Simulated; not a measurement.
Input and command of a calculation (plane waves; scalar-relativistic PAW potentials unless the input names others):

```yaml
crystal:
  lattice:
    - [6.5048260577, 0.0, 0.0]
    - [0.0, 6.5048260577, 0.0]
    - [0.0, 0.0, 6.5048260577]
  atoms:
    - { symbol: Cd, position: [0.0, 0.0, 0.0] }
    - { symbol: Hg, position: [0.0, 0.5, 0.5] }
    - { symbol: Hg, position: [0.5, 0.0, 0.5] }
    - { symbol: Hg, position: [0.5, 0.5, 0.0] }
    - { symbol: Te, position: [0.2495587346, 0.2495587346, 0.2495587346] }
    - { symbol: Te, position: [0.7504412654, 0.7504412654, 0.2495587346] }
    - { symbol: Te, position: [0.2495587346, 0.7504412654, 0.7504412654] }
    - { symbol: Te, position: [0.7504412654, 0.2495587346, 0.7504412654] }
basis:
  ecutwfc: 420
kpoints:
  mp_grid: { grid: [6, 6, 6] }
hamiltonian:
  xc: pbesol
scf:
  occupations: { method: gaussian, width: 0.1 }
  convergence: { dr2_threshold: 1.0e-11 }
output:
  forces: true
  eigenvalues: true
  stress: true
```

```bash
dft run input.yaml --threads 1 --pin off --max-ram 2560MiB --backend cpu --events-out ev --progress --plain --runs-dir out
```

Abridged log:
```
Basis set: ecut = 420 eV, 5449 PW (Γ), exchange–correlation on 90×90×90 points (8 copies of the dense FFT grid, shifted against one another)
Bands: 87, of which v1, the nominal top of the filled ones, is band 72 counted from 1 (71 counted from 0)
Symmetry: 24 space group operations
k-points: 20 of 216 (time reversal used)
SCF iter   1: F=—  HF=-76795.773925 eV  |F-HF|=—  |Δ(HF+E_count)|=         —  Δρ=2.89e-3  dr2=3.24e-2  ethr=1.77e-3  ⟨swp⟩=6.5  Hψ=6602  notcnv=0  defer=26
SCF iter   2: F=—  HF=-76795.766603 eV  |F-HF|=—  |Δ(HF+E_count)|=   7.32e-3  Δρ=1.47e-3  dr2=1.02e-2  ethr=2.25e-5  ⟨swp⟩=2.0  Hψ=2737  notcnv=0  defer=37
SCF iter   3: F=—  HF=-76795.765684 eV  |F-HF|=—  |Δ(HF+E_count)|=   9.19e-4  Δρ=3.47e-4  dr2=5.46e-4  ethr=7.11e-6  ⟨swp⟩=2.0  Hψ=2296  notcnv=0  defer=2
automatic band count: iteration 3 solves 83 bands in place of 87: the levels show a gap, and the empty bands left out lie too high to hold charge; the band table lists the bands solved (type scf.n_extra_bands for more)
SCF iter   4: F=—  HF=-76795.766006 eV  |F-HF|=—  |Δ(HF+E_count)|=   3.22e-4  Δρ=1.74e-4  dr2=1.66e-4  ethr=3.79e-7  ⟨swp⟩=2.0  Hψ=2636  notcnv=0  defer=2
SCF iter   5: F=—  HF=-76795.766179 eV  |F-HF|=—  |Δ(HF+E_count)|=   1.73e-4  Δρ=8.94e-5  dr2=2.57e-5  ethr=1.16e-7  ⟨swp⟩=2.0  Hψ=2916  notcnv=0  defer=2
SCF iter   6: F=—  HF=-76795.766200 eV  |F-HF|=—  |Δ(HF+E_count)|=   2.05e-5  Δρ=2.60e-5  dr2=1.94e-6  ethr=1.79e-8  ⟨swp⟩=2.0  Hψ=2936  notcnv=0  defer=2
SCF iter   7: F=—  HF=-76795.766115 eV  |F-HF|=—  |Δ(HF+E_count)|=   8.45e-5  Δρ=4.75e-6  dr2=5.79e-8  ethr=1.35e-9  ⟨swp⟩=2.0  Hψ=2916  notcnv=0  defer=2
SCF iter   8: F=—  HF=-76795.766116 eV  |F-HF|=—  |Δ(HF+E_count)|=   1.19e-7  Δρ=1.52e-6  dr2=6.21e-9  ethr=4.02e-11  ⟨swp⟩=2.0  Hψ=2276  notcnv=0  defer=2
SCF iter   9: F=—  HF=-76795.766116 eV  |F-HF|=—  |Δ(HF+E_count)|=   3.52e-9  Δρ=3.30e-7  dr2=4.57e-10  ethr=4.31e-12  ⟨swp⟩=2.5  Hψ=2537  notcnv=0  defer=2
SCF iter  10: F=—  HF=-76795.766116 eV  |F-HF|=—  |Δ(HF+E_count)|=  7.86e-10  Δρ=1.03e-7  dr2=5.72e-11  ethr=1.00e-12  ⟨swp⟩=2.0  Hψ=2112  notcnv=0  defer=2
SCF iter  11: F=-76795.766116 eV  HF=-76795.766116 eV  |F-HF|=0.00e0  |Δ(HF+E_count)|=  8.73e-11  Δρ=5.02e-8  dr2=9.12e-12  ethr=1.00e-12  ⟨swp⟩=11.3  Hψ=8209  notcnv=0
SCF 1 converged in 11 iterations: F = -76795.766116 eV  dr2 = 9.12e-12
SCF converged after 11 iterations
Free energy (F): -76795.766116 eV
Harris-Foulkes:  -76795.766116 eV  (|F-HF|=0.00e0)
Internal energy: -76795.765093 eV  (E = F + TS)
E sigma→0 (E₀):  -76795.765604 eV
Entropy (-TS):   -0.001023 eV (-0.128 meV/atom)
Fermi energy:    8.050114 eV
--- Forces (eV/Å), atoms counted from 1 ---
  atom   1  Cd     0.00000000     0.00000000     0.00000000
  atom   2  Hg     0.00000000     0.00000000     0.00000000
  atom   3  Hg     0.00000000     0.00000000     0.00000000
  atom   4  Hg     0.00000000     0.00000000     0.00000000
  atom   5  Te    -0.00010418    -0.00010418    -0.00010418
  atom   6  Te     0.00010418     0.00010418    -0.00010418
  atom   7  Te    -0.00010418     0.00010418     0.00010418
  atom   8  Te     0.00010418    -0.00010418     0.00010418
--- Stress (GPa, compression-positive) ---
       -0.000449       0.000000       0.000000
        0.000000      -0.000449       0.000000
        0.000000       0.000000      -0.000449
  P = ⅓ Tr σ = -0.0004 GPa (-0.004 kbar)
```

Apart from outputs, empty bands and the relaxation, which only the reference makes, the input differs from a reference run on usual settings in scf.convergence.dr2_threshold: not typed → 1e-11. The reference, at the same geometry, ended its own course with pressure 0.00 GPa, largest force 0.000 eV/Å, no gap on the mesh. This run converged in 11 SCF iterations with an energy at zero smearing within 0.01 meV/atom of the reference's, pressure 0.00 GPa, largest force 0.000 eV/Å, no gap on the mesh.

It took 22 s on 1 thread of Intel(R) Xeon(R) 6975P-C (Granite Rapids) (shared host), peak memory 0.73 GiB.